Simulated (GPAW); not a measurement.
**TiSi in GPAW: the effect of functional**

Crystal: TiSi.

```
CELL_PARAMETERS angstrom
3.79895 0.00000 0.00000
0.00000 1.80670 2.13948
0.00000 -1.80670 2.13948
ATOMIC_POSITIONS crystal
Ti 0.00000 0.04484 0.04484
Si 0.50000 0.55666 0.55666
```

The cell comes from a database or a generator and needn't be the stable form of this composition.

Alike in all runs:

```yaml
Program: GPAW 26.7.0
Task: band structure
Cutoff: 600 eV
Basis: pw
k_mesh: 7 × 10 × 10
Occupations: fermi-dirac, width 0.05 eV
Spin: no spin polarisation
```

```tsv
functional	potentials or basis	pressure (GPa)	largest force (eV/Å)
LDA	the program's PAW data sets (release 1.2.1) made for this functional	-7.8	0.03
PBEsol	PAW data sets generated in the run's folder for this functional	?	?
RPBE	the program's PAW data sets (release 1.2.1) made for this functional	2.8	0.05
```

Task: What does the run with functional PBEsol give?

Result: Pressure -4.3 GPa; largest force 0.04 eV/Å.

Runs at the PBE level aren't shown here.

Wall-clock times with 2 atoms in the input: LDA band structure, 51 s; RPBE band structure, 53 s; PBEsol band structure, 54 s. They ran on one thread of Arm Neoverse V1. Each time covers all that its run computed. The hosts were shared with other jobs.
